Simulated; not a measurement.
The cell is a 4-atom cell of O (Cmme) from a materials database; cell and atoms were relaxed with r2SCAN+rVV10. Space group Cmme (No. 67), orthorhombic; conventional cell a = 2.988 Å, b = 7.517 Å, c = 4.026 Å, 11.30 Å³ an atom. O is surrounded by 1 O at 1.20 Å.

```cif
data_structure
_symmetry_space_group_name_H-M 'P 1'
_symmetry_Int_Tables_number 1
_cell_length_a 4.0426
_cell_length_b 4.0262
_cell_length_c 2.9876
_cell_angle_alpha 90.000
_cell_angle_beta 111.599
_cell_angle_gamma 90.000
_cell_volume 45.21
loop_
_atom_site_label
_atom_site_type_symbol
_atom_site_fract_x
_atom_site_fract_y
_atom_site_fract_z
_atom_site_occupancy
O1 O 0.33986 0.68420 0.67024 1
O2 O 0.66014 0.68420 0.82976 1
O3 O 0.66014 0.31580 0.32976 1
O4 O 0.33986 0.31580 0.17024 1
```

3 runs of a PAW code on this cell differ in the functional (and in the settings that go with it). Levels are in eV from each run's valence top; v1 is the last filled band, c1 the first empty one.

Run A, mean stress -3.7 GPa (compression positive):
```tsv
point	v4	v3	v2	v1	c1	c2
Γ	-4.68	-4.62	-0.59	-0.52	1.87	1.93
Z	-5.12	-4.91	-0.38	0.00	1.20	1.73
D	-4.36	-4.36	-1.51	-1.51	2.26	2.26
B	-5.04	-5.04	-1.00	-1.00	1.67	1.67
```

Run B, mean stress +0.9 GPa (compression positive):
```tsv
point	v4	v3	v2	v1	c1	c2
Γ	-4.88	-4.82	-0.59	-0.51	1.99	2.03
Z	-5.37	-5.11	-0.36	0.00	1.31	1.83
D	-4.56	-4.56	-1.50	-1.50	2.38	2.38
B	-5.23	-5.23	-1.00	-1.00	1.79	1.79
```

Run C, mean stress -3.3 GPa (compression positive):
```tsv
point	v4	v3	v2	v1	c1	c2
Γ	-5.35	-5.29	-0.69	-0.57	3.59	3.63
Z	-5.88	-5.60	-0.39	0.00	2.78	3.38
D	-5.01	-5.01	-1.71	-1.71	4.06	4.06
B	-5.72	-5.72	-1.14	-1.14	3.37	3.37
```

Q: Match the runs to LDA, r2SCAN, PBE0.

A: A is LDA, B is r2SCAN, C is PBE0. In order of the gap: LDA 0.87, r2SCAN 0.99, PBE0 2.41 eV.

(Simulation; spin polarisation is off.)

The stress of a hybrid is loosely converged in these runs.

The meshes of the hybrids are coarse, so their gaps aren't converged to the digits shown.

Timing: 6 timed runs behind this (inputs of 4 atoms) took 3.8 to 59 s of wall time each (median 28 s), on 2 threads of Arm Neoverse V2. For example: LDA single point, 3.8 s; PBE band structure, 4.3 s; r2SCAN single point, 8.7 s; PBE0 single point, 51 s; r2SCAN+rVV10 relaxation, 59 s. Launch command: `dft run input.yaml --threads 2 --pin off --max-ram 2211MiB --backend cpu --events-out ev --progress --plain --runs-dir out`. This isn't a like-for-like benchmark. The hosts were shared with other jobs. The program was a development build.
